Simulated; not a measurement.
## CsSnBr3: strain energy, fitted

CsSnBr3, Pm-3m, a = 5.763 Å. The structure is a Materials Project entry; whether it is the stable form wasn't checked. The program: PBEsol, PAW, 420 eV, Γ-centred 6×6×6 mesh on 5 atoms, Gaussian smearing 0.02 eV; no spin polarisation. Series: shear of c along a, cell held, atoms fixed by symmetry; x is the strain in per cent (engineering shear). y is the free energy over the unstrained cell, V0 = 38.276 Å³/atom. Symmetry makes y even in x.

| x (%) | y (meV/atom) |
| --- | --- |
| 0.0 | 0.00 |
| 2.0 | 0.23 |
| 4.0 | 0.93 |
| 6.0 | 2.13 |
| 8.0 | 3.83 |
| 12.0 | ? |

Problem. Fit y = c2 x² + c4 x⁴ to the other rows, turn c2 into a modulus, and predict the missing energy.

Solution. Least squares on the rows shown. y = 0.05798 x² + 2.933×10⁻⁵ x⁴. In eV per unit strain² c2 is 0.5798; this is the shear stiffness (E = ½ C V0 γ²): 2 × 0.5798 × 160.2 / (38.276) = 4.9 GPa. At x = 12.0 the fit asked for gives 8.96 meV/atom. The run gave 8.98 meV/atom, so the fit is 0.02 meV/atom too low, a small miss on the scale of the series. The form still works here, 50 % of the fitted range beyond its end.

Symmetry holds off the tilts and polar distortions that many cubic perovskites undergo.

Cost: 6 runs of about 2.4 core-minutes in all, on Intel Xeon Platinum 8488C (Sapphire Rapids) (shared hosts).